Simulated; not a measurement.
# ZnIn2O4: properties at the relaxed cell, part 2 of 2

This session takes ZnIn2O4 and sets out to measure the bulk modulus from energies at several volumes.

DFT PBE, scalar-relativistic, plane waves, PAW. Earlier steps stand in the parts before.

## 6. Point at V/V0 = 0.91

input.yaml reads:

```yaml
crystal:
  lattice:
    - [0.0, 4.3822299384, 4.3822299384]
    - [4.3822299384, 0.0, 4.3822299384]
    - [4.3822299384, 4.3822299384, 0.0]
  atoms:
    - { symbol: Zn, position: [0.25, 0.25, 0.25] }
    - { symbol: Zn, position: [0.0, 0.0, 0.0] }
    - { symbol: In, position: [0.625, 0.625, 0.125] }
    - { symbol: In, position: [0.625, 0.125, 0.625] }
    - { symbol: In, position: [0.125, 0.625, 0.625] }
    - { symbol: In, position: [0.625, 0.625, 0.625] }
    - { symbol: O, position: [0.3800366661, 0.3800366661, 0.3800366661] }
    - { symbol: O, position: [0.8598900017, 0.3800366661, 0.3800366661] }
    - { symbol: O, position: [0.3800366661, 0.8598900017, 0.3800366661] }
    - { symbol: O, position: [0.3800366661, 0.3800366661, 0.8598900017] }
    - { symbol: O, position: [0.8699633339, 0.8699633339, 0.3901099983] }
    - { symbol: O, position: [0.8699633339, 0.3901099983, 0.8699633339] }
    - { symbol: O, position: [0.8699633339, 0.8699633339, 0.8699633339] }
    - { symbol: O, position: [0.3901099983, 0.8699633339, 0.8699633339] }
basis:
  ecutwfc: 420
kpoints:
  mp_grid: { grid: [6, 6, 6] }
hamiltonian:
  xc: pbe
scf:
  occupations: { method: gaussian, width: 0.02 }
output:
  forces: true
  stress: true
  eigenvalues: true
relax:
  adjacent_minimum: "off"
  f_tol: 0.01
  max_steps: 30
```

Run with:

```console
> dft run input.yaml --threads 4 --pin off --max-ram 10240MiB --backend cpu --events-out ev --progress --plain --runs-dir out
```

The log of the run, cut to the lines that bear on the results:

```text
[...]
relax step   3: F+E_penalty+E_count = -33569.26706042 eV  Δ(F+E_penalty+E_count) = -6.286e-4 eV  max|allowed force component| = 3.490e-5 eV/Å  Δτ_max = 0.0026 Å  (4 SCF iters, accepted)
SCF converged after 4 iterations
Free energy (F): -33569.267060 eV
[...]
E sigma→0 (E₀):  -33569.267060 eV
Fermi energy:    9.717504 eV
[...]
--- Forces (eV/Å), atoms counted from 1 ---
  atom   1  Zn     0.00000000    -0.00000000    -0.00000000
  atom   2  Zn     0.00000000    -0.00000000     0.00000000
  atom   3  In     0.00000000    -0.00000000     0.00000000
  atom   4  In     0.00000000    -0.00000000     0.00000000
  atom   5  In     0.00000000    -0.00000000     0.00000000
  atom   6  In     0.00000000    -0.00000000    -0.00000000
  atom   7  O     -0.00003490    -0.00003490    -0.00003490
  atom   8  O     -0.00003490     0.00003490     0.00003490
[...]
    - { symbol: Zn, position: [-5.47833732067633e-20, -1.767205587314989e-21, 1.2370439111204574e-20] }
    - { symbol: In, position: [0.625, 0.625, 0.125] }
    - { symbol: In, position: [0.625, 0.125, 0.625] }
    - { symbol: In, position: [0.125, 0.625, 0.625] }
    - { symbol: In, position: [0.625, 0.625, 0.625] }
    - { symbol: O, position: [0.3795237852680667, 0.3795237852680667, 0.3795237852680667] }
    - { symbol: O, position: [0.8614286441957997, 0.3795237852680667, 0.3795237852680666] }
    - { symbol: O, position: [0.3795237852680667, 0.8614286441957997, 0.3795237852680666] }
    - { symbol: O, position: [0.3795237852680667, 0.3795237852680667, 0.8614286441957997] }
    - { symbol: O, position: [0.8704762147319333, 0.8704762147319333, 0.3885713558042002] }
    - { symbol: O, position: [0.8704762147319333, 0.3885713558042002, 0.8704762147319333] }
    - { symbol: O, position: [0.8704762147319333, 0.8704762147319333, 0.8704762147319333] }
    - { symbol: O, position: [0.3885713558042003, 0.8704762147319332, 0.8704762147319333] }
```

Run time: 36 s. Hardware: 4 threads of AMD EPYC (Zen 3), shared host; peak memory 0.77 GiB.

## 7. Point at V/V0 = 1.10

input.yaml reads:

```yaml
crystal:
  lattice:
    - [0.0, 4.6681584899, 4.6681584899]
    - [4.6681584899, 0.0, 4.6681584899]
    - [4.6681584899, 4.6681584899, 0.0]
  atoms:
    - { symbol: Zn, position: [0.25, 0.25, 0.25] }
    - { symbol: Zn, position: [0.0, 0.0, 0.0] }
    - { symbol: In, position: [0.625, 0.625, 0.125] }
    - { symbol: In, position: [0.625, 0.125, 0.625] }
    - { symbol: In, position: [0.125, 0.625, 0.625] }
    - { symbol: In, position: [0.625, 0.625, 0.625] }
    - { symbol: O, position: [0.3822389036, 0.3822389036, 0.3822389036] }
    - { symbol: O, position: [0.8532832893, 0.3822389036, 0.3822389036] }
    - { symbol: O, position: [0.3822389036, 0.8532832893, 0.3822389036] }
    - { symbol: O, position: [0.3822389036, 0.3822389036, 0.8532832893] }
    - { symbol: O, position: [0.8677610964, 0.8677610964, 0.3967167107] }
    - { symbol: O, position: [0.8677610964, 0.3967167107, 0.8677610964] }
    - { symbol: O, position: [0.8677610964, 0.8677610964, 0.8677610964] }
    - { symbol: O, position: [0.3967167107, 0.8677610964, 0.8677610964] }
basis:
  ecutwfc: 420
kpoints:
  mp_grid: { grid: [6, 6, 6] }
hamiltonian:
  xc: pbe
scf:
  occupations: { method: gaussian, width: 0.02 }
output:
  forces: true
  stress: true
  eigenvalues: true
relax:
  adjacent_minimum: "off"
  f_tol: 0.01
  max_steps: 30
```

Run with:

```console
> dft run input.yaml --threads 4 --pin off --max-ram 10240MiB --backend cpu --events-out ev --progress --plain --runs-dir out
```

The log of the run, cut to the lines that bear on the results:

```text
[...]
relax step   3: F+E_penalty+E_count = -33569.36544011 eV  Δ(F+E_penalty+E_count) = -7.240e-4 eV  max|allowed force component| = 1.926e-4 eV/Å  Δτ_max = 0.0037 Å  (5 SCF iters, accepted)
SCF converged after 5 iterations
Free energy (F): -33569.365440 eV
[...]
E sigma→0 (E₀):  -33569.365440 eV
Fermi energy:    6.572364 eV
[...]
--- Forces (eV/Å), atoms counted from 1 ---
  atom   1  Zn     0.00000000    -0.00000000    -0.00000000
  atom   2  Zn    -0.00000000    -0.00000000     0.00000000
  atom   3  In    -0.00000000     0.00000000     0.00000000
  atom   4  In    -0.00000000    -0.00000000    -0.00000000
  atom   5  In    -0.00000000     0.00000000     0.00000000
  atom   6  In    -0.00000000     0.00000000    -0.00000000
  atom   7  O     -0.00019262    -0.00019262    -0.00019262
  atom   8  O     -0.00019262     0.00019262     0.00019262
[...]
    - { symbol: In, position: [0.6250000000000001, 0.6250000000000001, 0.125] }
    - { symbol: In, position: [0.6250000000000001, 0.125, 0.6250000000000002] }
    - { symbol: In, position: [0.125, 0.6250000000000001, 0.6250000000000002] }
    - { symbol: In, position: [0.6250000000000001, 0.6250000000000001, 0.6250000000000001] }
    - { symbol: O, position: [0.3830279375583803, 0.3830279375583803, 0.3830279375583803] }
    - { symbol: O, position: [0.850916187324859, 0.3830279375583803, 0.3830279375583804] }
    - { symbol: O, position: [0.3830279375583803, 0.850916187324859, 0.3830279375583804] }
    - { symbol: O, position: [0.3830279375583803, 0.3830279375583803, 0.850916187324859] }
    - { symbol: O, position: [0.8669720624416198, 0.8669720624416198, 0.3990838126751409] }
    - { symbol: O, position: [0.8669720624416198, 0.3990838126751409, 0.8669720624416198] }
    - { symbol: O, position: [0.8669720624416198, 0.8669720624416198, 0.8669720624416198] }
    - { symbol: O, position: [0.3990838126751409, 0.8669720624416198, 0.8669720624416198] }
```

It took 36 s on 4 threads of AMD EPYC (Zen 3), shared host; peak memory 0.83 GiB.

## 8. The cell scaled to 0.88 of its volume

input.yaml reads:

```yaml
crystal:
  lattice:
    - [0.0, 4.3335344641, 4.3335344641]
    - [4.3335344641, 0.0, 4.3335344641]
    - [4.3335344641, 4.3335344641, 0.0]
  atoms:
    - { symbol: Zn, position: [0.25, 0.25, 0.25] }
    - { symbol: Zn, position: [0.0, 0.0, 0.0] }
    - { symbol: In, position: [0.625, 0.625, 0.125] }
    - { symbol: In, position: [0.625, 0.125, 0.625] }
    - { symbol: In, position: [0.125, 0.625, 0.625] }
    - { symbol: In, position: [0.625, 0.625, 0.625] }
    - { symbol: O, position: [0.3795237853, 0.3795237853, 0.3795237853] }
    - { symbol: O, position: [0.8614286442, 0.3795237853, 0.3795237853] }
    - { symbol: O, position: [0.3795237853, 0.8614286442, 0.3795237853] }
    - { symbol: O, position: [0.3795237853, 0.3795237853, 0.8614286442] }
    - { symbol: O, position: [0.8704762147, 0.8704762147, 0.3885713558] }
    - { symbol: O, position: [0.8704762147, 0.3885713558, 0.8704762147] }
    - { symbol: O, position: [0.8704762147, 0.8704762147, 0.8704762147] }
    - { symbol: O, position: [0.3885713558, 0.8704762147, 0.8704762147] }
basis:
  ecutwfc: 420
kpoints:
  mp_grid: { grid: [6, 6, 6] }
hamiltonian:
  xc: pbe
scf:
  occupations: { method: gaussian, width: 0.02 }
output:
  forces: true
  stress: true
  eigenvalues: true
relax:
  adjacent_minimum: "off"
  f_tol: 0.01
  max_steps: 30
```

Run with:

```console
> dft run input.yaml --threads 4 --pin off --max-ram 10240MiB --backend cpu --events-out ev --progress --plain --runs-dir out
```

The log of the run, cut to the lines that bear on the results:

```text
Warning: output.stress: scf.convergence.dr2_threshold = 1e-7 eV (the SCF's general default) is looser than the 1.4e-9 eV advised for a printed stress (1e-10 eV for each atom of the cell: 14). What an SCF threshold leaves in a stress goes as its square root, and in the free energy as the [...]
Warning: RAYON_NUM_THREADS=4 ignored (pool sized by the plan → 4); use --threads N
[...]
[... 5 set-up lines as earlier in the session ...]
[...]
Crystal: 14 atoms, lattice volume = 162.763 Å³
Basis set: ecut = 420 eV, 3143 PW (Γ), exchange–correlation on 90×90×90 points (8 copies of the dense FFT grid, shifted against one another)
Bands: 76, of which v1, the nominal top of the filled ones, is band 62 counted from 1 (61 counted from 0)
[... 1 set-up line as earlier in the session ...]
[...]
  atoms:
    - { symbol: Zn, position: [0.25, 0.25, 0.25] }
    - { symbol: Zn, position: [8.220492063117663e-20, 3.216714285567768e-20, -1.787063491982106e-20] }
    - { symbol: In, position: [0.6250000000000001, 0.6250000000000001, 0.125] }
    - { symbol: In, position: [0.6250000000000001, 0.125, 0.6250000000000002] }
    - { symbol: In, position: [0.125, 0.6250000000000001, 0.6250000000000002] }
    - { symbol: In, position: [0.6250000000000001, 0.6250000000000001, 0.6250000000000001] }
    - { symbol: O, position: [0.3790266349791204, 0.3790266349791204, 0.3790266349791204] }
    - { symbol: O, position: [0.862920095062639, 0.3790266349791204, 0.3790266349791205] }
    - { symbol: O, position: [0.3790266349791204, 0.862920095062639, 0.3790266349791205] }
    - { symbol: O, position: [0.3790266349791204, 0.3790266349791204, 0.862920095062639] }
    - { symbol: O, position: [0.8709733650208797, 0.8709733650208797, 0.387079904937361] }
    - { symbol: O, position: [0.8709733650208797, 0.387079904937361, 0.8709733650208796] }
    - { symbol: O, position: [0.8709733650208797, 0.8709733650208797, 0.8709733650208797] }
    - { symbol: O, position: [0.387079904937361, 0.8709733650208797, 0.8709733650208796] }
```

Run time: 30 s. Hardware: 4 threads of AMD EPYC (Zen 3), shared host; peak memory 0.76 GiB.

The steps of the relaxation:

```
step  E - E(step 1) (eV/cell)  largest force component (eV/Å)
   1                   0.0000                          0.1148
   2                  -0.0053                          0.0382
   3                  -0.0059                          0.0000
```

Step 1 is the start.

## 9. Energy against volume

| volume (Å³/atom) | energy above the lowest point (meV/atom) | pressure (GPa) | gap on the mesh (eV) |
| --- | --- | --- | --- |
| 11.626 | 101.1 | 23.11 | 1.75 |
| 12.022 | 53.3 | 15.75 | 1.60 |
| 12.419 | 22.2 | 9.56 | 1.46 |
| 12.815 | 5.2 | 4.35 | 1.32 |
| 13.211 | 0.0 | -0.03 | 1.19 |
| 13.608 | 4.8 | -3.73 | 1.06 |
| 14.004 | 18.0 | -6.84 | 0.94 |
| 14.532 | 46.3 | -10.22 | 0.78 |

## 10. What came out

This closing draws on all 2 parts.

```
                     quantity          value
equilibrium volume of the fit  13.21 Å³/atom
                 bulk modulus        134 GPa
      its pressure derivative            4.7
```

The fit puts the minimum at 13.21 Å³/atom with B = 134 GPa and B' = 4.7. The gap on the mesh goes from 1.75 eV at the smallest volume to 0.78 eV at the largest.
